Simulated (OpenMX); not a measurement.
SnS2 (Berndtite-2T) under changes of volume

One of the cells (22.432 Å³/atom); the others are scaled copies at fixed shape and fractional positions:

```xyz
3
Lattice="3.6390 0.0000 0.0000 -1.8195 3.1515 0.0000 0.0000 0.0000 5.8680" Properties=species:S:1:pos:R:3 pbc="T T T"
Sn    0.0000    0.0000    0.0000
S     1.8195    1.0505    4.4010
S     0.0000    2.1010    1.4670
```

```yaml
Program: OpenMX 3.8.5
Functional: PBE
Potentials_or_basis: OpenMX 2013 PBE set, Sn7.0-s3p2d1, S7.0-s2p2d1, fixed grid of 42 × 42 × 80 points
k_mesh: 9 × 9 × 5
Occupations: fermi-dirac, width 0.05 eV
Spin: no spin polarisation
```

| volume (Å³/atom) | energy over the lowest point (meV/atom) | gap on the mesh (eV) | largest force (eV/Å) |
| --- | --- | --- | --- |
| 21.086 | 118.07 | 1.68 | 1.483 |
| 21.535 | 82.77 | 1.64 | 1.194 |
| 21.983 | ? | ? | ? |
| 22.432 | 32.90 | 1.55 | 0.683 |
| 22.880 | 16.95 | 1.51 | 0.458 |
| 23.329 | 6.16 | 1.46 | 0.252 |
| 23.778 | 0.00 | 1.41 | 0.063 |

Question: What does the run at 21.983 Å³/atom give?

Answer: Energy over the lowest point 54.64 meV/atom; gap on the mesh 1.60 eV; largest force 0.928 eV/Å.

Worked out: A Birch-Murnaghan fit of order 3 (a polynomial in V^(-2/3)) to the other rows has its minimum at 24.22 Å³/atom, just outside them, with B0 = V·E''(V) = 73 GPa and B' = 4.7 at fixed shape and positions, which overstates the stiffness. It gives 54.66 meV/atom at 21.983 Å³/atom, against the run's 54.64. A straight line through the other rows of the gap, of slope -2.23 eV per unit of ln V, gives 1.59 eV, against the run's 1.60.

Energies are extrapolated to zero smearing.

Caveats: the basis has few d functions beyond the semicore shells, which can make volumes several per cent too large; spin-orbit coupling is left out, which moves the levels of the heavy elements; an odd mesh through Γ misses points on the zone boundary, where band edges often lie; this functional lacks dispersion, which binds the layers, so the pressure and a relaxed spacing across them are unreliable; the basis of atomic orbitals isn't converged, which shifts pressures, moduli and gaps; forces of over 1 eV/Å show positions far from the minimum, so gaps and moduli don't describe the material at rest (some runs).

Timing: 7 timed runs behind this (PBE single point; inputs of 3 atoms) took 53 to 59 s of wall time each (median 57 s), on one thread of Arm Neoverse V2. Launch command: `openmx SnS2.dat -nt 1 > SnS2.std`. The hosts were shared, so the times are rough.
